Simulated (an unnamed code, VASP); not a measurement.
**One calculation of HfSi, two programs**

File INCAR:

```
SYSTEM = HfSi
PREC = Accurate ; ENCUT = 520
EDIFF = 1E-6 ; ISMEAR = 0
SIGMA = 0.1 ; LREAL = .False.
LASPH = .True. ; NELM = 100
ALGO = Fast ; ISIF = 2
LWAVE = .False. ; LCHARG = .False.
GGA = PE ; NBANDS = 38
```

Contents of KPOINTS:

```
Automatic mesh
0
Gamma
  4 4 4
  0 0 0
```

The input POSCAR:

```
HfSi
1.0
    6.8623967200      0.0000000000      0.0000000000
    0.0000000000      3.7682256700      0.0000000000
    0.0000000000      0.0000000000      5.2234473200
Hf Si
4 4
Direct
    0.6751441400      0.2500000000      0.3743923900
    0.3248558600      0.7500000000      0.6256076100
    0.8248558600      0.7500000000      0.8743923900
    0.1751441400      0.2500000000      0.1256075900
    0.5431242600      0.2500000000      0.8608704800
    0.4568757700      0.7500000000      0.1391295300
    0.9568757400      0.7500000000      0.3608704800
    0.0431242300      0.2500000000      0.6391295200
```

Input for the unnamed code:

```yaml
crystal:
  lattice:
    - [6.862397, 0.0, 0.0]
    - [0.0, 3.768226, 0.0]
    - [0.0, 0.0, 5.223447]
  atoms:
    - { symbol: Hf, position: [0.675144, 0.25, 0.374392] }
    - { symbol: Hf, position: [0.324856, 0.75, 0.625608] }
    - { symbol: Hf, position: [0.824856, 0.75, 0.874392] }
    - { symbol: Hf, position: [0.175144, 0.25, 0.125608] }
    - { symbol: Si, position: [0.543124, 0.25, 0.86087] }
    - { symbol: Si, position: [0.456876, 0.75, 0.13913] }
    - { symbol: Si, position: [0.956876, 0.75, 0.36087] }
    - { symbol: Si, position: [0.043124, 0.25, 0.63913] }
basis:
  ecutwfc: 420
kpoints:
  mp_grid: { grid: [4, 4, 4] }
hamiltonian:
  xc: pbe
scf:
  occupations: { method: gaussian, width: 0.1 }
output:
  forces: true
  stress: true
  eigenvalues: true
```

The cell comes from a database or a generator and needn't be the stable form of this composition.

Alike in both runs: task single point; functional PBE; k mesh 4 × 4 × 4; occupations gaussian, width 0.1 eV; no spin polarisation.

|  | VASP | unnamed code |
| --- | --- | --- |
| version | VASP 6.6.1 | unnamed code |
| potentials or method | VASP PAW PBE potentials, release 64 (Hf_pv, Si) | scalar-relativistic, plane waves, PAW |
| plane-wave cutoff (eV) | 520 | 420 |
| valence electrons in the cell | 56 | 120 |

The unnamed code gave:

| Item | Value |
| --- | --- |
| gap on the k mesh at the Fermi level (eV) | none |
| pressure (GPa) | 2.6 |
| largest component of the traceless stress (GPa) | 0.49 |
| rms of the force components (eV/Å) | 0.028 |

Task: Estimate VASP's values.

Result: gap on the k mesh at the Fermi level (eV): none; pressure (GPa): 2.4; largest component of the traceless stress (GPa): 0.50; rms of the force components (eV/Å): 0.024.

Atom by atom the forces differ by 0.004 eV/Å (rms over components). A gap of «none» marks a metal or a gap that the smearing closes. The two sets of potentials don't hold the same shells in valence.

Caveats: the k mesh is coarse (spacing up to 0.42 Å⁻¹), so the values aren't converged. The runs have no spin-orbit coupling, so splittings on Hf are missing.
